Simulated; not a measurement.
CsCl: electron density at the nuclei under pressure

```
Cs Cl
1.0
     0.00000    3.51000    3.51000
     3.51000    0.00000    3.51000
     3.51000    3.51000    0.00000
Cs Cl
1 1
Direct
  0.00000 0.00000 0.00000
  0.50000 0.50000 0.50000
```

Atom numbers follow the list: Cs1, Cl2.

The cell is COD entry 9008620, as deposited and not checked against the literature; nothing was relaxed.

Spin–orbit coupling is left out, though it moves levels of the heavy atoms by tenths of an eV or more.

The calculation used an electronic-structure code, DFT, LDA, all-electron PAW with datasets made for the crystal, scalar-relativistic.

The runs use a Γ-centred 6×6×6 k mesh, Fermi–Dirac smearing of 0.02 eV, cutoff 200 eV (chosen by the program for this cell), no spin polarisation.

The contact density is the mean electron density over the nuclear volume; its changes follow the s electrons' response to bonding and compression. Changes below are taken from the unscaled cell, where it is 1.8929e+06 e/Å³ at Cs1, 23929.2 e/Å³ at Cl2.

Volumes at which the program chose other datasets or cutoffs are left out.

The datasets are made afresh for each cell, so very small changes are uncertain. Scalar relativity leaves out the p1/2 density at heavy nuclei.

Task: Does compression raise or lower the contact density at Cl2?

Result: It lowers it, by 0.08 e/Å³ over the whole range.

Task: Tabulate the changes with volume.

Result: 
```csv
V/V(cell),P (GPa),Δρ(0) Cs1 (e/Å³),Δρ(0) Cl2 (e/Å³)
0.9400,-1.0,1.12,-0.06
0.9600,-1.3,0.73,-0.04
0.9800,-1.5,0.36,-0.02
0.9900,-1.6,0.18,-0.01
1.0000,-1.7,0.00,0.00
1.0100,-1.8,-0.17,0.01
1.0200,-1.9,-0.34,0.02
```

Run times: 7 timed runs behind this (inputs of 2 atoms) needed 3 to 8.9 s of wall time each (median 4 s), on one thread of Arm Neoverse V1 or Intel Xeon Platinum 8488C (Sapphire Rapids). Launch command: `dft run input.yaml --threads 1 --pin off --max-ram 3072MiB --backend cpu --events-out ev --progress --plain --runs-dir out`. The hosts were shared with other jobs. The program was a development build.
